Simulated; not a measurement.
Crystal: ZrCu.

```
CELL_PARAMETERS angstrom
3.25266 0.00000 0.00000
0.00000 3.25266 0.00000
0.00000 0.00000 3.25266
ATOMIC_POSITIONS crystal
Zr 0.50000 0.50000 0.50000
Cu 0.00000 0.00000 0.00000
```

The cell comes from a database or a generator and needn't be the stable form of this composition.

- Program: an electronic-structure code
- Task: relaxation of cell and atoms
- Functional: PBE
- Dispersion: D3(BJ)
- Potentials or basis: built-in PAW
- Cutoff: 420 eV (not typed: the program's choice for these potentials)
- k mesh: 8 × 8 × 8
- Occupations: fermi-dirac, width 0.05 eV
- Spin: no spin polarisation

At the start: volume 17.21 Å³/atom.

Q: Where does the relaxation end?

A: It ends after 4 steps and the volume is 16.76 Å³/atom (-2.6 %); space group Pm-3m (No. 221, to 0.05 Å).

Step by step:
```tsv
step	energy change (eV)	largest force (eV/Å)	volume (Å³)
1	0.0000	0.0000	34.41
2	-0.0092	0.0000	33.57
3	-0.0092	0.0000	33.53
4	-0.0089	0.0000	33.53
```

Final structure:
```
CELL_PARAMETERS angstrom
3.22460 0.00000 0.00000
0.00000 3.22460 0.00000
0.00000 0.00000 3.22460
ATOMIC_POSITIONS crystal
Zr 0.50000 0.50000 0.50000
Cu 0.00000 0.00000 0.00000
```

Caveat: the plane-wave basis is chosen anew once the cell has moved, so the energies of steps on either side of that aren't comparable; pairwise dispersion overbinds metals, which lowers pressure and volume.

Run time: the PBE+D3(BJ) cell relaxation behind this (2 atoms in its input) needed 4.5 s of wall time on 2 threads of Arm Neoverse V2, with a peak memory of 0.33 GiB. Launch command: `dft run input.yaml --threads 2 --pin off --max-ram 5632MiB --backend cpu --events-out ev --progress --plain --runs-dir out`. The host was shared, and the program was a development build.
